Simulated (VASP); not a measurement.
# CdI2 (P-3m1) in VASP: further runs

One crystal, CdI2, is run at these levels: PBE, PBE+D4, PBEsol; tasks: single point, electrostatic potential, relaxation of the atoms.

All numbers are computed with VASP 6.6.1; they aren't measurements. Logs are shortened: lines on timing, memory, paths and dates and some standing lists are left out, and cuts for length are marked.

## Step 1: The structure

Symmetry: P-3m1, No. 164, trigonal system. The conventional cell has a = 4.244 Å, b = 4.244 Å, c = 6.859 Å, α = 90.00°, β = 90.00°, γ = 120.00°. Around I (site symmetry 3m) lie 3 Cd at 2.99 Å. Cd (site symmetry -3m) has 6 I at 2.99 Å as nearest neighbours.

## Step 2: Single point, PBE

run.py

```python
from ase.calculators.vasp import Vasp
from ase.dft.bandgap import bandgap
from ase.spacegroup import crystal

atoms = crystal(
    ['I', 'Cd'],
    basis=[[0.6666666667, 0.3333333333, 0.7508], [0.0, 0.0, 0.0]],
    spacegroup=164,
    setting=1,
    cellpar=[4.244, 4.244, 6.859, 90.0, 90.0, 120.0],
    primitive_cell=True,
)
calc = Vasp(
    directory='calc',
    xc='pbe',
    pp='PBE',
    setups='recommended',
    pp_version='54',
    prec='Accurate',
    encut=520,
    ediff=1e-06,
    ismear=0,
    sigma=0.05,
    lreal=False,
    lasph=True,
    nelm=80,
    algo='Normal',
    isif=2,
    lwave=False,
    lcharg=False,
    kpts=[7, 7, 4],
    gamma=True,
)
atoms.calc = calc

print('energy (eV):', atoms.get_potential_energy())
print('free energy (eV):', atoms.get_potential_energy(force_consistent=True))
print('forces (eV/A):')
print(atoms.get_forces())
print('stress (eV/A^3, Voigt):', atoms.get_stress())
print('Fermi level (eV):', calc.get_fermi_level())
gap, top, bottom = bandgap(calc)
print('band gap (eV):', gap, 'from (spin, k, band)', top, 'to', bottom)
```

Potentials or basis: VASP PAW PBE potentials, release 54 (I, Cd).

Run with:

```
$ python run.py
```

Standard output:

```text
energy (eV): -5.48574311
free energy (eV): -5.48574311
forces (eV/A):
[[-0.          0.         -0.14394129]
 [ 0.          0.          0.14394129]
 [ 0.          0.          0.        ]]
stress (eV/A^3, Voigt): [-0.01224687 -0.01224687 -0.01230365 -0.         -0.         -0.        ]
Fermi level (eV): 2.24055889
band gap (eV): 2.4120000000000004 from (spin, k, band) (0, np.int64(9), np.int64(12)) to (0, np.int64(14), np.int64(13))
```

OUTCAR:

```text
ENCUT = 520.000000
   EDIFF = 1.00e-06
   GGA = PE
   PREC = Accurate
   ISIF = 2
   ISMEAR = 0
   NELM = 80
   LASPH = .TRUE.
   LREAL = .FALSE.

 ion  position               nearest neighbor table
   1  0.667  0.333  0.751-   3 2.99   3 2.99   3 2.99
   2  0.333  0.667  0.249-   3 2.99   3 2.99   3 2.99
   3  0.000  0.000  0.000-   1 2.99   2 2.99   1 2.99   2 2.99   1 2.99   2 2.99

  LATTYP: Found a hexagonal cell.
 ALAT       =     4.2440000000
 C/A-ratio  =     1.6161639962

  Lattice vectors:

 A1 = (   4.2440000000,   0.0000000000,   0.0000000000)
 A2 = (  -2.1220000000,   3.6754118137,   0.0000000000)
 A3 = (   0.0000000000,   0.0000000000,   6.8590000000)

Analysis of symmetry for initial positions (statically):
=====================================================================
 Subroutine PRICEL returns:
 Original cell was already a primitive cell.

 Routine SETGRP: Setting up the symmetry group for a
 hexagonal supercell.

 Subroutine GETGRP returns: Found 12 space group operations
 (whereof 12 operations were pure point group operations)
 out of a pool of 24 trial point group operations.

The static configuration has the point symmetry D_3d.

Analysis of symmetry for dynamics (positions and initial velocities):
=====================================================================
 Subroutine PRICEL returns:
 Original cell was already a primitive cell.

 Routine SETGRP: Setting up the symmetry group for a
 hexagonal supercell.

 Subroutine GETGRP returns: Found 12 space group operations
 (whereof 12 operations were pure point group operations)
 out of a pool of 24 trial point group operations.

The dynamic configuration has the point symmetry D_3d.

 Subroutine INISYM returns: Found 12 space group operations
 (whereof 12 operations are pure point group operations),
 and found     1 'primitive' translations

----------------------------------------------------------------------------------------

                                     Primitive cell

  volume of cell :     106.9898

  direct lattice vectors                    reciprocal lattice vectors
     4.244000000  0.000000000  0.000000000     0.235626767  0.136039177  0.000000000
    -2.122000000  3.675411814  0.000000000     0.000000000  0.272078355  0.000000000
     0.000000000  0.000000000  6.859000000     0.000000000  0.000000000  0.145793847

  length of vectors
     4.244000000  4.244000000  6.859000000     0.272078355  0.272078355  0.145793847

  position of ions in fractional coordinates (direct lattice)
     0.666666667  0.333333333  0.750800000
     0.333333333  0.666666667  0.249200000
     0.000000000  0.000000000  0.000000000

  ion indices of the primitive-cell ions
   primitive index   ion index
                 1           1
                 2           2
                 3           3

----------------------------------------------------------------------------------------

 KPOINTS: KPOINTS created by Atomic Simulation Env

Automatic generation of k-mesh.
 Grid dimensions read from file:
 generate k-points for:    7    7    4

 Generating k-lattice:

  Cartesian coordinates                     Fractional coordinates (reciprocal lattice)
     0.033660967  0.019434168  0.000000000     0.142857143 -0.000000000  0.000000000
     0.000000000  0.038868336  0.000000000     0.000000000  0.142857143  0.000000000
     0.000000000  0.000000000  0.036448462     0.000000000  0.000000000  0.250000000

  Length of vectors
     0.038868336  0.038868336  0.036448462

  Shift w.r.t. Gamma in fractional coordinates (k-lattice)
     0.000000000  0.000000000  0.000000000

 Subroutine IBZKPT returns following result:
 ===========================================

 Found     28 irreducible k-points:

 Following reciprocal coordinates:
            Coordinates               Weight
  0.000000  0.000000  0.000000      1.000000
  0.142857  0.000000  0.000000      6.000000
  0.285714  0.000000  0.000000      6.000000
  0.428571  0.000000  0.000000      6.000000
  0.142857  0.142857  0.000000      6.000000
  0.285714  0.142857  0.000000     12.000000
[... 20 lines left out ...]
  0.428571  0.142857  0.500000      6.000000
  0.285714  0.285714  0.500000      6.000000
   k-points           NKPTS =     28   k-points in BZ     NKDIM =     28   number of bands    NBANDS=     17
   number of dos      NEDOS =    301   number of ions     NIONS =      3
   total plane-waves  NPLWV =  55296
   dimension x,y,z NGX =    32 NGY =   32 NGZ =   54
   dimension x,y,z NGXF=    64 NGYF=   64 NGZF=  108
   ions per type =               2   1
   NGX,Y,Z   is equivalent  to a cutoff of  12.54, 12.54, 13.09 a.u.
   NGXF,Y,Z  is equivalent  to a cutoff of  25.07, 25.07, 26.18 a.u.
 SYSTEM =  unknown system
   PREC   = accura    normal or accurate (medium, high low for compatibility)
   ISTART =      0    job   : 0-new  1-cont  2-samecut
   ICHARG =      2    charge: 1-file 2-atom 10-const
   ISPIN  =      1    spin polarized calculation?
   LNONCOLLINEAR =      F non collinear calculations
   LSORBIT =      F    spin-orbit coupling
   LASPH  =      T    aspherical Exc in radial PAW
   ENCUT  =  520.0 eV  38.22 Ry    6.18 a.u.   7.89  7.89 12.75*2*pi/ulx,y,z
   NELM   =     80;   NELMIN=  2; NELMDL= -5     # of ELM steps
   EDIFF  = 0.1E-05   stopping-criterion for ELM
   LREAL  =      F    real-space projection
   EDIFFG = 0.1E-04   stopping-criterion for IOM
   NSW    =      0    number of steps for IOM
   IBRION =     -1    ionic relax: 0-MD 1-quasi-New 2-CG
   NFREE  =      0    steps in history (QN), initial steepest desc. (CG)
   ISIF   =      2    stress and relaxation
   ISYM   =      2    0-nonsym 1-usesym 2-fastsym
   POTIM  = 0.5000    time-step for ionic-motion
   TEBEG  =    0.0;   TEEND  =   0.0 temperature during run
   PSTRESS=    0.0 pullay stress
   NELECT =      26.0000    total number of electrons
   NUPDOWN=      -1.0000    fix difference up-down
   EMIN   =  10.00;   EMAX   =-10.00  energy-range for DOS
   EFERMI =   0.00;   METHOD = LEGACY
   ISMEAR =     0;   SIGMA  =   0.05  broadening in eV -4-tet -1-fermi 0-gaus
   EFERMI_NEDOS =   21; number of points for ismear=-14 and -15
   IALGO  =     38    algorithm
   IMIX   =      4    mixing-type and parameters
     AMIX     =   0.40;   BMIX     =  1.00
     AMIX_MAG =   1.60;   BMIX_MAG =  1.00
  volume/ion in A,a.u.               =      35.66       240.67
  Fermi-wavevector in a.u.,A,eV,Ry     =   1.021610  1.930563 14.200229  1.043687
  Thomas-Fermi vector in A             =   2.155244
   LORBIT       =      0    0 simple, 1 ext, 2 COOP (PROOUT), +10 PAW based schemes
   GGA     = PE    functional components
   LHFCALC =     F    Hartree Fock is set to
   AEXX    =    0.0000 exact exchange contribution
   IVDW    =     0    specifies the selected vdW correction
   LEPSILON=     F    determine dielectric tensor
   LRPA    =     F    only Hartree local field effects (RPA)
 non-spin polarized calculation
 Gauss-broadening in eV      SIGMA  =   0.05
  energy-cutoff  :      520.00
  volume of cell :      106.99
 maximum number of plane-waves:      2900
   NGX = 15   NGY = 15   NGZ = 25

 number of electron      25.9999995 magnetization

 Free energy of the ion-electron system (eV)
  ---------------------------------------------------
  ext. energy  EPLUGINS =         0.00000000
  ---------------------------------------------------
  free energy    TOTEN  =        -5.48574311 eV

  energy without entropy =       -5.48574311  energy(sigma->0) =       -5.48574311

 E-fermi :   2.2406     XC(G=0):  -8.5707

 val. band max:        2.0249765118   @ k =   0.1429   0.0000   0.2500
 cond. band min:       4.4369816737   @ k =   0.0000   0.4286   0.2500
 fundamental gap:      2.4120051619
 Fermi energy:         2.2405588949

 k-point     1 :       0.0000    0.0000    0.0000
  band No.  band energies     occupation
      1     -10.1051      2.00000
      2      -9.3922      2.00000
      3      -5.5717      2.00000
      4      -5.5717      2.00000
      5      -5.4539      2.00000
      6      -5.3703      2.00000
[... 9 lines left out ...]
     16       8.3511      0.00000
     17       8.3511      0.00000
[... 521 lines left out ...]
 k-point    28 :       0.2857    0.2857    0.5000
  band No.  band energies     occupation
      1      -9.3894      2.00000
      2      -9.3760      2.00000
      3      -5.4351      2.00000
      4      -5.4096      2.00000
      5      -5.3586      2.00000
      6      -5.3226      2.00000
[... 9 lines left out ...]
     16       7.7580      0.00000
     17       9.1732      0.00000

------------------------ aborting loop because EDIFF is reached ----------------------------------------

  FORCE on cell =-STRESS in cart. coord.  units (eV):
  Direction    XX          YY          ZZ          XY          YZ          ZX
  --------------------------------------------------------------------------------------
  -------------------------------------------------------------------------------------
  Total        1.3102886      1.3102886      1.3163641      0.0000000      0.0000000      0.0000000
  in kB       19.6216430     19.6216430     19.7126240      0.0000000      0.0000000      0.0000000
  external PRESSURE =      19.6519700 kB  Pullay stress =       0.0000000 kB

 VOLUME and BASIS-vectors are now :
 -----------------------------------------------------------------------------
  energy-cutoff  :      520.00
  volume of cell :      106.99
      direct lattice vectors                 reciprocal lattice vectors
     4.244000000  0.000000000  0.000000000     0.235626767  0.136039177  0.000000000
    -2.122000000  3.675411814  0.000000000     0.000000000  0.272078355  0.000000000
     0.000000000  0.000000000  6.859000000     0.000000000  0.000000000  0.145793847

 POSITION                                       TOTAL-FORCE (eV/Angst)
 -----------------------------------------------------------------------------------
      2.12200      1.22514      5.14974        -0.000000      0.000000     -0.143941
     -0.00000      2.45027      1.70926         0.000000      0.000000      0.143941
      0.00000      0.00000      0.00000         0.000000      0.000000      0.000000
 -----------------------------------------------------------------------------------
    total drift:                                0.000000     -0.000000      0.000000

  FREE ENERGIE OF THE ION-ELECTRON SYSTEM (eV)
  ---------------------------------------------------
  free  energy   TOTEN  =        -5.4857431064 eV

  energy  without entropy=       -5.4857431064  energy(sigma->0) =       -5.48574311
```

INCAR:

```text
ENCUT = 520.000000
SIGMA = 0.050000
EDIFF = 1.00e-06
ALGO = Normal
GGA = PE
PREC = Accurate
ISIF = 2
ISMEAR = 0
NELM = 80
LASPH = .TRUE.
LCHARG = .FALSE.
LWAVE = .FALSE.
LREAL = .FALSE.
```

Wall time 61 s (1 thread of Intel Xeon Platinum 8375C at 2.90GHz (Ice Lake), shared host); peak memory 0.25 GiB.

Results:

```yaml
Free_energy: -5.4857 eV
Pressure: 2.0 GPa
Largest_force: 0.144 eV/Å
Band_gap_on_the_k_mesh: 2.41 eV, indirect (least direct gap 2.61 eV)
```

Forces on the atoms (eV/Å):
```
I    0.000  0.000 -0.144
I    0.000  0.000  0.144
Cd   0.000  0.000  0.000
```

Levels at points of the mesh, in eV from the valence-band top:
| k point | band 10 | band 11 | band 12 | band 13 | band 14 | band 15 | band 16 | band 17 |
| --- | --- | --- | --- | --- | --- | --- | --- | --- |
| (0.00, 0.00, 0.00) | -0.31 | -0.16 | -0.16 | -0.13 | 2.48 | 4.45 | 6.33 | 6.33 |
| (0.00, 0.00, 0.50) | -0.43 | -0.43 | -0.02 | -0.02 | 3.60 | 4.50 | 6.12 | 6.12 |

Caveat: spin-orbit coupling is left out, which moves the levels of the heavy elements; an odd mesh through Γ misses points on the zone boundary, where band edges often lie; this functional lacks dispersion, which binds the layers, so the pressure and a relaxed spacing across them are unreliable. Expect the measured gap to be larger: semilocal functionals such as PBE lack the derivative discontinuity.

## Step 3: Electrostatic potential, PBE+D4, spin-orbit coupling, no magnetisation (volume scaled by 0.96)

INCAR

```
SYSTEM = CdI2
PREC     = Accurate       ! precision mode
ENCUT    = 500            ! plane-wave cutoff, eV
EDIFF    = 1E-6           ! SCF threshold, eV
ISMEAR   = -1             ! smearing method
SIGMA    = 0.05           ! smearing width, eV
LREAL    = .FALSE.        ! projectors in reciprocal space
LASPH    = .TRUE.         ! aspherical terms in the spheres
NELM     = 100            ! most SCF steps
ALGO     = Fast           ! electronic algorithm
ISIF     = 2              ! what is computed and relaxed
LWAVE    = .FALSE.        ! write WAVECAR
LCHARG   = .TRUE.         ! write CHGCAR
MAGMOM   = 0 0 0 0 0 0 0 0 0 ! initial moments
LORBIT   = 11             ! projections on sites
LSORBIT  = .TRUE.         ! spin-orbit coupling
GGA_COMPAT= .FALSE.      
GGA      = PE             ! functional
IVDW     = 13             ! dispersion correction
LVHAR    = .TRUE.
```

KPOINTS

```
regular mesh
0
G
  5 5 3
  0 0 0
```

POSCAR

```
CdI2
1.0
    4.1866416174      0.0000000000      0.0000000000
   -2.0933208087      3.6257379972      0.0000000000
    0.0000000000      0.0000000000      6.7662994471
I Cd
2 1
Cartesian
    2.0933208089      1.2085793323      5.0801376249
   -0.0000000002      2.4171586649      1.6861618222
    0.0000000000      0.0000000000      0.0000000000
```

Potentials or basis: VASP PAW PBE potentials, release 64 (I, Cd).

Run with:

```
$ cat potpaw_PBE.64/I/POTCAR potpaw_PBE.64/Cd/POTCAR > POTCAR
$ mpirun -np 1 vasp_ncl > vasp.out
```

Run time: 2.5 min. Hardware: 1 thread of Intel Xeon Platinum 8375C at 2.90GHz (Ice Lake), shared host; peak memory 0.43 GiB.

Results (log left out):

- Free energy: -6.8158 eV
- Pressure: 2.1 GPa
- Largest force: 0.402 eV/Å
- Valence electrons inside the program's atomic spheres: I 4.32; Cd 10.24
- Dispersion energy per atom: -0.371 eV

Forces in eV/Å, atoms in the order of the input:
```
I    0.000  0.000 -0.402
I    0.000  0.000  0.402
Cd   0.000  0.000  0.000
```

## Step 4: Relaxation of the atoms, PBEsol (atoms moved at random, drawn with an rms of 0.05 Å)

INCAR

```
  PREC = Accurate
  ENCUT = 520
  EDIFF = 1E-6
  ISMEAR = -5
  SIGMA = 0.05
  LREAL = False
  LASPH = True
  NELM = 100
  ALGO = Fast
  ISIF = 2
  LWAVE = False
  LCHARG = False
  GGA = PS
  IBRION = 2
  NSW = 40
  EDIFFG = -0.02
```

KPOINTS

```
Automatic mesh
0
Gamma
  7 7 4
```

POSCAR

```
CdI2
1.0
    4.2440000000      0.0000000000      0.0000000000
   -2.1220000000      3.6754118137      0.0000000000
    0.0000000000      0.0000000000      6.8590000000
I Cd
2 1
Selective dynamics
Direct
    0.6638990000      0.3141720000      0.7547350000  F F F
    0.3378540000      0.6653630000      0.2479530000  T T T
    0.0020170000     -0.0133150000     -0.0062560000  T T T
```

Run with:

```
$ cat potpaw_PBE.64/I/POTCAR potpaw_PBE.64/Cd/POTCAR > POTCAR
$ mpirun -np 1 vasp_std > vasp.out
```

Wall time 21 min (1 thread of Intel Xeon Platinum 8375C at 2.90GHz (Ice Lake), shared host); peak memory 0.37 GiB.

Results (log left out):

| Property | Result |
| --- | --- |
| Free energy | -6.3751 eV |
| Energy gained by relaxing | 2.7 meV/atom |
| Ionic steps | 12 |
| Pressure after relaxing | 0.0 GPa |
| Band gap on the k mesh | 2.36 eV, indirect (least direct gap 2.52 eV) |

Stress tensor (GPa, compression positive):
```
-0.14  0.00  0.00
 0.00 -0.15 -0.08
 0.00 -0.08  0.14
```

The path:
| step | energy change (eV) | largest force (eV/Å) | pressure (GPa) |
| --- | --- | --- | --- |
| 1 | 0.0000 | 0.2608 | 0.08 |
| 2 | -0.0033 | 0.1824 | 0.11 |
| 3 | -0.0061 | 0.1016 | 0.16 |
| 4 | -0.0036 | 0.1818 | 0.29 |
| 5 | -0.0065 | 0.0852 | 0.19 |
| 6 | -0.0065 | 0.0834 | 0.19 |
| 7 | -0.0069 | 0.0720 | 0.16 |
| 8 | -0.0077 | 0.0503 | 0.08 |
| 9 | -0.0081 | 0.0385 | -0.07 |
| 10 | -0.0081 | 0.0346 | -0.03 |
| 11 | -0.0081 | 0.0356 | -0.04 |
| 12 | -0.0082 | 0.0302 | -0.05 |

Final structure:
```
CELL_PARAMETERS angstrom
4.24400 0.00000 0.00000
-2.12200 3.67541 0.00000
0.00000 0.00000 6.85900
ATOMIC_POSITIONS crystal
I 0.66390 0.31417 0.75473
I 0.33465 0.65543 0.24956
Cd 0.99994 0.98758 0.00221
```

Levels at points of the mesh, in eV from the valence-band top:
| k point | band 10 | band 11 | band 12 | band 13 | band 14 | band 15 | band 16 | band 17 |
| --- | --- | --- | --- | --- | --- | --- | --- | --- |
| (0.00, 0.00, 0.00) | -0.30 | -0.17 | -0.15 | -0.13 | 2.39 | 4.30 | 6.21 | 6.26 |
| (0.00, 0.00, 0.50) | -0.46 | -0.43 | -0.02 | -0.02 | 3.53 | 4.35 | 6.01 | 6.04 |

Caveat: the PAW data sets were made with another functional, which shifts forces and pressure a little; spin-orbit coupling is left out, which moves the levels of the heavy elements; an odd mesh through Γ misses points on the zone boundary, where band edges often lie.

## Step 5: Overview

```tsv
task	level	potentials or basis	spin	cell	k mesh	cutoff (eV)	smearing	atoms held fixed (from 0)	gap on the mesh (eV)	pressure (GPa)	largest force (eV/Å)
single point	PBE	VASP PAW PBE potentials, release 54 (I, Cd)	off	as given	7 × 7 × 4	520	gaussian 0.05 eV	-	2.41	2.0	0.14
electrostatic potential	PBE+D4	VASP PAW PBE potentials, release 64 (I, Cd)	SOC, no magnetisation	volume scaled by 0.96	5 × 5 × 3	500	fermi-dirac 0.05 eV	-	-	2.1	0.40
relaxation of the atoms	PBEsol	VASP PAW PBE potentials, release 64 (I, Cd)	off	atoms relaxed from: atoms moved at random, drawn with an rms of 0.05 Å	7 × 7 × 4	520	tetrahedron	[0]	2.36	0.0	-
```

Caveats: spin-orbit coupling is left out, which moves the levels of the heavy elements (some runs); an odd mesh through Γ misses points on the zone boundary, where band edges often lie (some runs); this functional lacks dispersion, which binds the layers, so the pressure and a relaxed spacing across them are unreliable (some runs); the PAW data sets were made with another functional, which shifts forces and pressure a little (some runs).

Absolute energies hang on the potentials; compare differences alone.
